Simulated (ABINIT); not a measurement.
# AlGaP2 (P-4m2) in ABINIT: notebook

Aim: see how the results for AlGaP2 move with the level of theory and the settings. Levels: PBEsol, LDA. Tasks: relaxation of cell and atoms.

Program: ABINIT 10.8.3 (patched build). These are calculated values, not measurements. Logs are shortened: lines on timing, memory, paths and dates and some standing lists are left out, and cuts for length are marked. The log counts tension as positive stress, the text compression.

### Step 1. The structure

The structure is tetragonal, space group P-4m2 (No. 115). The conventional cell has a = 3.865 Å, b = 3.865 Å, c = 5.456 Å, α = 90.00°, β = 90.00°, γ = 90.00°. Ga (site symmetry -4m2) has 4 P at 2.37 Å as nearest neighbours. P (site symmetry 2mm) is surrounded by 2 Al at 2.36 Å and 2 Ga at 2.37 Å. Al (site symmetry -4m2) has 4 P at 2.36 Å as nearest neighbours.

The cell comes from a database or a generator and needn't be the stable form of this composition.

### Step 2. Relaxation of cell and atoms, PBEsol

Contents of run.abi:

```
pp_dirpath "./"
pseudos "Ga.GGA_PBE-JTH.xml, P.GGA_PBE-JTH.xml, Al.GGA_PBE-JTH.xml"

acell 3*1.0 Angstrom
rprim
     3.8654923400     0.0000000000     0.0000000000
     0.0000000000     3.8654923400     0.0000000000
     0.0000000000     0.0000000000     5.4556078100
ntypat 3
znucl 31 15 13
natom 4
typat 1 2 2 3
xred
     0.0000000000     0.0000000000     0.0000000000
     0.5000000000     0.0000000000     0.7496088000
     0.0000000000     0.5000000000     0.2503912000
     0.5000000000     0.5000000000     0.5000000000
chkprim 0
chksymtnons 0
tolsym 1.0e-6

ecut 20.0
pawecutdg 40.0
pawxcdev 0

kptopt 1
ngkpt 7 7 5
nshiftk 1
shiftk 0.0 0.0 0.0

ixc -116133

nband 17
occopt 3
tsmear 0.00183747

nstep 100
tolvrs 1.0e-9

iomode 3
prtwf 0
prtden 0
prteig 0
prtebands 0

ionmov 22
ntime 60
tolmxf 5.0e-5
optcell 2
dilatmx 1.08
ecutsm 0.5
```

Potentials or basis: JTH PAW PBE v2.0.

The run is started by

```bash
> abinit run.abi > log 2>&1
```

run.abo:

```text
.Version 10.8.3 of ABINIT
 Symmetries : space group P-4 m 2 (#115); Bravais tP (primitive tetrag.)
================================================================================
 Values of the parameters that define the memory need of the present run
     intxc =       0    ionmov =      22      iscf =      17    lmnmax =      18
     lnmax =       6     mgfft =      48  mpssoang =       3    mqgrid =    3171
     natom =       4  nloc_mem =       2    nspden =       1   nspinor =       1
    nsppol =       1      nsym =       8    n1xccc =       1    ntypat =       3
    occopt =       3   xclevel =       2
       mpw =        2977          nfft =       49152          nkpt =          30
 PAW method is used; the additional fine FFT grid is defined by:
   mgfftf=        64    nfftf =    147456
================================================================================
================================================================================

--------------------------------------------------------------------------------
------------- Echo of variables that govern the present computation ------------
--------------------------------------------------------------------------------
 -outvars: echo values of preprocessed input variables --------
            acell      1.8897261259E+00  1.8897261259E+00  1.8897261259E+00 Bohr
              amu      6.97230000E+01  3.09737620E+01  2.69815390E+01
          chkprim           0
      chksymtnons           0
          dilatmx      1.08000000E+00
             ecut      2.00000000E+01 Hartree
           ecutsm      5.00000000E-01 Hartree
           ionmov          22
              ixc     -116133
         kptrlatt        7    0    0      0    7    0      0    0    5
          kptrlen      5.11330531E+01
            natom           4
            nband          17
            ngfft          32      32      48
          ngfftdg          48      48      64
             nkpt          30
            nstep         100
             nsym           8
            ntime          60
           ntypat           3
           occopt           3
          optcell           2
        pawecutdg      4.00000000E+01 Hartree
         pawxcdev           0
           prtden           0
        prtebands           0
           prteig           0
            prtwf           0
            rprim      3.8654923400E+00  0.0000000000E+00  0.0000000000E+00
                       0.0000000000E+00  3.8654923400E+00  0.0000000000E+00
                       0.0000000000E+00  0.0000000000E+00  5.4556078100E+00
          spgroup         115
           tolsym      1.00000000E-06
           tolvrs      1.00000000E-09
           tsmear      1.83747000E-03 Hartree
            typat      1  2  2  3
           useylm           1
           xangst      0.0000000000E+00  0.0000000000E+00  0.0000000000E+00
                       1.9327461700E+00  0.0000000000E+00  4.0895716237E+00
                       0.0000000000E+00  1.9327461700E+00  1.3660361863E+00
                       1.9327461700E+00  1.9327461700E+00  2.7278039050E+00
            xcart      0.0000000000E+00  0.0000000000E+00  0.0000000000E+00
                       3.6523609322E+00  0.0000000000E+00  7.7281703411E+00
                       0.0000000000E+00  3.6523609322E+00  2.5814342701E+00
                       3.6523609322E+00  3.6523609322E+00  5.1548023056E+00
             xred      0.0000000000E+00  0.0000000000E+00  0.0000000000E+00
                       5.0000000000E-01  0.0000000000E+00  7.4960880000E-01
                       0.0000000000E+00  5.0000000000E-01  2.5039120000E-01
                       5.0000000000E-01  5.0000000000E-01  5.0000000000E-01
            znucl       31.00000   15.00000   13.00000

================================================================================

 chkinp: Checking input parameters for consistency.

================================================================================
== DATASET  1 ==================================================================

--- !DatasetInfo
iteration_state: {dtset: 1, }
dimensions: {natom: 4, nkpt: 30, mband: 17, nsppol: 1, nspinor: 1, nspden: 1, mpw: 2977, }
cutoff_energies: {ecut:  20.0, pawecutdg:  40.0, }
electrons: {nelect:   2.60000000E+01, charge:   0.00000000E+00, occopt:   3.00000000E+00, tsmear:   1.83747000E-03, }
meta: {optdriver: 0, ionmov: 22, optcell: 2, iscf: 17, paral_kgb: 0, }
...

 Real(R)+Recip(G) space primitive vectors, cartesian coordinates (Bohr,Bohr^-1):
 R(1)=  7.3047219  0.0000000  0.0000000  G(1)=  0.1368978  0.0000000  0.0000000
 R(2)=  0.0000000  7.3047219  0.0000000  G(2)=  0.0000000  0.1368978  0.0000000
 R(3)=  0.0000000  0.0000000 10.3096046  G(3)=  0.0000000  0.0000000  0.0969969
 Unit cell volume ucvol=  5.5010980E+02 bohr^3
 Angles (23,13,12)=  9.00000000E+01  9.00000000E+01  9.00000000E+01 degrees

[... 42 lines left out ...]

--- Iteration: ( 1/60) Internal Cycle: (1/1)
--------------------------------------------------------------------------------

---SELF-CONSISTENT-FIELD CONVERGENCE--------------------------------------------
[... 546 lines left out ...]
 Difference of energy with previous step (new-old):
           Absolute (Ha)=-5.17268E-08
           Relative     =-5.47089E-10

 At Broyd/MD step   5, gradients are converged :
  max grad (force/stress) = 3.9878E-05 < tolmxf= 5.0000E-05 ha/bohr (free atoms)

================================================================================

 ----iterations are completed or convergence reached----

 Mean square residual over all n,k,spin=   17.839E-10; max=  90.923E-08
 reduced coordinates (array xred) for    4 atoms
       0.000000000000      0.000000000000      0.000000000000
       0.500000000000      0.000000000000      0.750410192765
       0.000000000000      0.500000000000      0.249589807235
       0.500000000000      0.500000000000      0.500000000000
 rms dE/dt=  4.7624E-05; max dE/dt=  1.1666E-04; dE/dt below (all hartree)
    1       0.000000000000      0.000000000000      0.000000000000
    2       0.000000000000      0.000000000000      0.000116655692
    3       0.000000000000      0.000000000000     -0.000116655692
    4       0.000000000000      0.000000000000     -0.000000000000

 cartesian coordinates (angstrom) at end:
    1      0.00000000000000     0.00000000000000     0.00000000000000
    2      1.93160431153541     0.00000000000000     4.09277834070677
    3      0.00000000000000     1.93160431153541     1.36127649512181
    4      1.93160431153541     1.93160431153541     2.72702741791429

 cartesian forces (hartree/bohr) at end:
    1     -0.00000000000000    -0.00000000000000     0.00000000000000
    2     -0.00000000000000    -0.00000000000000    -0.00001131846592
    3     -0.00000000000000    -0.00000000000000     0.00001131846592
    4     -0.00000000000000    -0.00000000000000     0.00000000000000
 frms,max,avg= 4.6207444E-06 1.1318466E-05   0.000E+00  0.000E+00  0.000E+00 h/b

 cartesian forces (eV/Angstrom) at end:
    1     -0.00000000000000    -0.00000000000000     0.00000000000000
    2     -0.00000000000000    -0.00000000000000    -0.00058201891873
    3     -0.00000000000000    -0.00000000000000     0.00058201891873
    4     -0.00000000000000    -0.00000000000000     0.00000000000000
 frms,max,avg= 2.3760823E-04 5.8201892E-04   0.000E+00  0.000E+00  0.000E+00 e/A
 length scales=  7.300406264849  7.300406264849 10.306669915399 bohr
              =  3.863208623071  3.863208623071  5.454054835829 angstroms
 Fermi (or HOMO) energy (hartree) =   0.21657   Average Vxc (hartree)=  -0.34406
 Eigenvalues (hartree) for nkpt=  30  k points:
 kpt#   1, nband= 17, wtk=  0.00408, kpt=  0.0000  0.0000  0.0000 (reduced coord)
  -0.33921   -0.33596   -0.33596   -0.33426   -0.33307   -0.25261   -0.15364   -0.03302
   0.10033    0.10033    0.18774    0.18929    0.18929    0.24579    0.25381    0.28983
   0.34212
      occupation numbers for kpt#   1
   2.00000    2.00000    2.00000    2.00000    2.00000    2.00000    2.00000    2.00000
   2.00000    2.00000    2.00000    2.00000    2.00000    0.00000    0.00000    0.00000
   0.00000
 prteigrs : prtvol=0 or 1, do not print more k-points.

--- !EnergyTerms
iteration_state     : {dtset: 1, itime: 5, icycle: 1, }
comment             : Components of total free energy in Hartree
kinetic             :  1.07993268181410E+01
hartree             :  3.39355927581249E+01
xc                  : -7.15439985660786E+00
Ewald energy        : -5.12155245365540E+01
psp_core            :  9.87091321339716E-01
local_psp           : -8.61436964678344E+01
PAW spherical_terms :  4.24239243075708E+00
internal            : -9.45492175326336E+01
'-kT*entropy'       : -6.59760358418895E-10
total_energy        : -9.45492175332933E+01
total_energy_eV     : -2.57281527755372E+03
...

--- !EnergyTermsDC
iteration_state     : {dtset: 1, itime: 5, icycle: 1, }
comment             : '"Double-counting" decomposition of free energy'
band_energy         : -3.14583031108421E+00
Ewald energy        : -5.12155245365540E+01
psp_core            :  9.87091321339716E-01
xc_dc               : -3.31358948395079E+01
PAW spherical_terms : -8.03905474183236E+00
internal            : -9.45492131076388E+01
'-kT*entropy'       : -6.59760358418895E-10
total_energy_dc     : -9.45492131082986E+01
total_energy_dc_eV  : -2.57281515714348E+03
...

--- !EnergyTermsWithPAWCore
iteration_state     : {dtset: 1, itime: 5, icycle: 1, }
comment             : 'Components of total free energy, including PAW core contributions'
Total energy        : -2.86804745079806E+03
Total energy DC     : -2.86804744637306E+03
Total energy (eV)   : -7.80435469554671E+04
Total energy DC (eV): -7.80435468350569E+04
...

 rms coord change=  3.2717E-04   atom, delta coord (reduced):
     1        0.000000000000      0.000000000000      0.000000000000
     2        0.000000000000      0.000000000000      0.000801392765
     3        0.000000000000      0.000000000000     -0.000801392765
     4        0.000000000000      0.000000000000      0.000000000000

 Cartesian components of stress tensor (hartree/bohr^3)
  sigma(1 1)=  3.45184696E-07  sigma(3 2)=  0.00000000E+00
  sigma(2 2)=  3.45184696E-07  sigma(3 1)=  0.00000000E+00
  sigma(3 3)= -3.98775150E-07  sigma(2 1)=  0.00000000E+00

-Cartesian components of stress tensor (GPa)         [Pressure= -2.8597E-03 GPa]
- sigma(1 1)=  1.01556844E-02  sigma(3 2)=  0.00000000E+00
- sigma(2 2)=  1.01556844E-02  sigma(3 1)=  0.00000000E+00
- sigma(3 3)= -1.17323700E-02  sigma(2 1)=  0.00000000E+00

== END DATASET(S) ==============================================================
================================================================================

 -outvars: echo values of variables after computation  --------
            acell      7.3004062648E+00  7.3004062648E+00  1.0306669915E+01 Bohr
           etotal     -9.4549213108E+01
            fcart     -0.0000000000E+00 -0.0000000000E+00  4.2351646812E-22
                      -0.0000000000E+00 -0.0000000000E+00 -1.1318465921E-05
                      -0.0000000000E+00 -0.0000000000E+00  1.1318465921E-05
                      -0.0000000000E+00 -0.0000000000E+00  4.2351647546E-22
           strten      3.4518469560E-07  3.4518469560E-07 -3.9877514952E-07
                       0.0000000000E+00  0.0000000000E+00  0.0000000000E+00
           xangst      0.0000000000E+00  0.0000000000E+00  2.4118648760E-18
                       1.9316043115E+00  0.0000000000E+00  4.0927783407E+00
                       0.0000000000E+00  1.9316043115E+00  1.3612764951E+00
                       1.9316043115E+00  1.9316043115E+00  2.7270274179E+00
             xred      0.0000000000E+00  0.0000000000E+00  4.4221500308E-19
                       5.0000000000E-01  0.0000000000E+00  7.5041019277E-01
                       0.0000000000E+00  5.0000000000E-01  2.4958980723E-01
                       5.0000000000E-01  5.0000000000E-01  5.0000000000E-01
 Calculation completed.
```

It took 4.3 min on 1 thread of Intel Xeon Platinum 8259CL at 2.50GHz (Skylake/Cascade Lake), shared host; peak memory 0.17 GiB.

What came out:

* Free energy: -2572.8152 eV
* Relaxed volume: 20.35 Å³/atom
* Relaxed cell: a = 3.863 Å, b = 3.863 Å, c = 5.454 Å, α = 90.00°, β = 90.00°, γ = 90.00°
* Space group after relaxing (to 0.05 Å): P-4m2 (No. 115)
* Energy gained by relaxing: 0.1 meV/atom
* Ionic steps: 5
* Pressure after relaxing: 0.0 GPa
* Band gap on the k mesh: 1.50 eV, indirect (least direct gap 1.54 eV)
* Valence electrons inside the program's atomic spheres: Ga 11.08; P 1.59; Al 0.77

The path:
```
step  energy change (eV)  largest force (eV/Å)  pressure (GPa)  volume (Å³)
   1              0.0000                0.0606           -0.12        81.52
   2             -0.0001                0.0520           -0.09        81.49
   3             -0.0003                0.0019            0.02        81.38
   4             -0.0003                0.0004            0.01        81.39
   5             -0.0003                0.0006            0.00        81.40
```

Final structure:
```
CELL_PARAMETERS angstrom
3.86321 0.00000 0.00000
0.00000 3.86321 0.00000
0.00000 0.00000 5.45405
ATOMIC_POSITIONS crystal
Ga 0.00000 0.00000 0.00000
P 0.50000 0.00000 0.75041
P 0.00000 0.50000 0.24959
Al 0.50000 0.50000 0.50000
```

Caveat: the PAW data sets were made with another functional, which shifts forces and pressure a little; an odd mesh through Γ misses points on the zone boundary, where band edges often lie.

### Step 3. Relaxation of cell and atoms, LDA

Contents of run.abi:

```
# Pseudopotentials
pp_dirpath "./"
pseudos "Ga.LDA_PW-JTH.xml, P.LDA_PW-JTH.xml, Al.LDA_PW-JTH.xml"

# Structure
acell 3*1.0
rprim
     7.3047218594     0.0000000000     0.0000000000
     0.0000000000     7.3047218594     0.0000000000
     0.0000000000     0.0000000000    10.3096046043
ntypat 3
znucl 31 15 13
natom 4
typat 1 2 2 3
xred
     0.0000000000     0.0000000000     0.0000000000
     0.5000000000     0.0000000000     0.7496088000
     0.0000000000     0.5000000000     0.2503912000
     0.5000000000     0.5000000000     0.5000000000
chkprim 0
chksymtnons 0
tolsym 1.0e-6

# Plane-wave basis
ecut 20.0
pawecutdg 40.0

# k points
kptopt 1
ngkpt 7 7 5
nshiftk 1
shiftk 0.0 0.0 0.0

# Exchange and correlation
ixc 7

# Bands and occupations
nband 17
occopt 3
tsmear 0.05 eV

# SCF cycle
nstep 100
tolvrs 1.0e-9

# Output
iomode 3
prtwf 0
prtden 0
prteig 0
prtebands 0
enunit 1

# Relaxation
ionmov 2
ntime 60
tolmxf 0.0002
optcell 2
dilatmx 1.08
ecutsm 0.5
```

Potentials or basis: JTH PAW LDA v2.0.

The run is started by

```bash
> abinit run.abi > log 2>&1
```

Wall time 2.2 min (1 thread of Intel Xeon 6975P-C (Granite Rapids), shared host); peak memory 0.14 GiB.

Results (log left out):

* Free energy: -2582.9775 eV
* Relaxed volume: 19.84 Å³/atom
* Relaxed cell: a = 3.831 Å, b = 3.831 Å, c = 5.408 Å, α = 90.00°, β = 90.00°, γ = 90.00°
* Space group after relaxing (to 0.05 Å): P-4m2 (No. 115)
* Energy gained by relaxing: 4.2 meV/atom
* Ionic steps: 6
* Pressure after relaxing: 0.0 GPa
* Largest force after relaxing: 0.005 eV/Å
* Band gap on the k mesh: 1.45 eV, indirect (least direct gap 1.49 eV)
* Valence electrons inside the program's atomic spheres: Ga 11.12; P 1.61; Al 0.80

Forces in eV/Å, atoms in the order of the input:
```
Ga   0.000  0.000  0.000
P    0.000  0.000  0.005
P    0.000  0.000 -0.005
Al   0.000  0.000  0.000
```

Step by step:
| step | energy change (eV) | largest force (eV/Å) | pressure (GPa) | volume (Å³) |
| --- | --- | --- | --- | --- |
| 1 | 0.0000 | 0.0727 | -2.31 | 81.52 |
| 2 | -0.0073 | 0.0655 | -1.73 | 80.94 |
| 3 | -0.0165 | 0.0356 | 0.09 | 79.25 |
| 4 | -0.0165 | 0.0312 | 0.01 | 79.32 |
| 5 | -0.0166 | 0.0206 | -0.03 | 79.35 |
| 6 | -0.0166 | 0.0054 | -0.03 | 79.36 |

Final structure:
```
Ga P Al
1.0
     3.83072    0.00000    0.00000
     0.00000    3.83072    0.00000
     0.00000    0.00000    5.40779
Ga P Al
1 2 1
Direct
  0.00000 0.00000 0.00000
  0.50000 0.00000 0.75061
  0.00000 0.50000 0.24939
  0.50000 0.50000 0.50000
```

Levels at points of the mesh, in eV from the valence-band top:
```csv
k point,band 9,band 10,band 11,band 12,band 13,band 14,band 15,band 16,band 17
"(0.00, 0.00, 0.00)",-2.48,-2.48,-0.05,0.00,0.00,1.49,1.73,2.81,4.14
```

Caveat: an odd mesh through Γ misses points on the zone boundary, where band edges often lie.
